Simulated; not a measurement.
I need cell relaxations under several functionals of ZrN, space group P6_3/mmc. Use the Python package of the program (0.2.0). Use (first run): PBEsol, PAW, the default cutoff (420 eV here), 8×8×4 k-points, Gaussian smearing of 0.1 eV, D3BJ dispersion.

Input file `zrn.xyz`:
```text
4
Lattice="3.18724614 0.0 0.0 -1.59362307 2.76023613 0.0 0.0 0.0 5.49017149" Properties=species:S:1:pos:R:3 pbc="T T T"
Zr   -0.00000002    1.84015743    1.37254287
Zr    1.59362309    0.92007870    4.11762862
N     0.00000000    0.00000000    0.00000000
N     0.00000000    0.00000000    2.74508574
```

`zrn_lattice.py`
```python
import logging
import sys
import warnings

import dft
import numpy as np

logging.basicConfig(stream=sys.stdout, format="%(name)s: %(message)s")
logger = logging.getLogger("dft_job")
logger.setLevel(logging.INFO)

def edges_and_angles(cell):
    cell = np.asarray(cell)
    a, b, c = np.linalg.norm(cell, axis=1)
    cosines = cell[1] @ cell[2] / (b * c), cell[0] @ cell[2] / (a * c), cell[0] @ cell[1] / (a * b)
    return (a, b, c, *np.degrees(np.arccos(cosines)))

warnings.simplefilter("ignore", dft.DeckWarning)

structure = dft.Crystal.from_extxyz("zrn.xyz")

calc = structure.calculation()
calc = calc.kpoints(8, 8, 4)
calc = calc.occupations("gaussian")
calc = calc.scf(tolerance=1e-10).relax(cell=True)

levels = [("pbesol", "d3bj"), ("blyp", "d3bj"), ("lda", "none")]
logger.info("level            a       b       c    alpha   beta  gamma  V/atom  steps")
for name, dispersion in levels:
    seen = []
    run = calc.functional(name, dispersion=dispersion).session().plan()
    out = run.execute(on_event=lambda e: seen.append(e) if e["event"] == "relax_step" else None)
    cell = out.lattice.cell_ang
    label = name if dispersion == "none" else f"{name}+{dispersion}"
    print("{:13s} {:7.4f} {:7.4f} {:7.4f} {:6.2f} {:6.2f} {:6.2f}".format(label, *edges_and_angles(cell)), f"{abs(np.linalg.det(cell)) / len(out.lattice.sites):7.3f} {len(seen):5d}")
```

```console
$ python zrn_lattice.py
dft_job: level            a       b       c    alpha   beta  gamma  V/atom  steps
pbesol+d3bj    3.1368  3.1368  5.4097  90.00  90.00 120.00  11.525     8
blyp+d3bj      3.1611  3.1611  5.4834  90.00  90.00 120.00  11.863     7
lda            3.1403  3.1403  5.4161  90.00  90.00 120.00  11.564     8
```

From smallest to largest: PBEsol+D3BJ (11.52 Å³ an atom, -4.6 % against the start), LDA (11.56 Å³ an atom, -4.2 % against the start) and BLYP+D3BJ (11.86 Å³ an atom, -1.8 % against the start). The spread is 2.9 % in volume.

Caveats:
- The run is spin-unpolarised.
- Forces vanish by symmetry, so the ions can't move, and the end may be a saddle.
- BLYP and dispersion corrections can be off by several per cent in the lattices of metals, and by several GPa in the pressure at a fixed cell.
- For a metal this k-point mesh is coarse: on a finer one energies can move by several to tens of meV an atom and pressures by half a GPa or more, differences at one mesh by less.
- The structure comes from a database of computed cells and needn't be a stable or known phase.
- Finished in 41 s on 1 thread of Arm Neoverse V1, with other jobs on the host, peak memory 0.42 GiB.
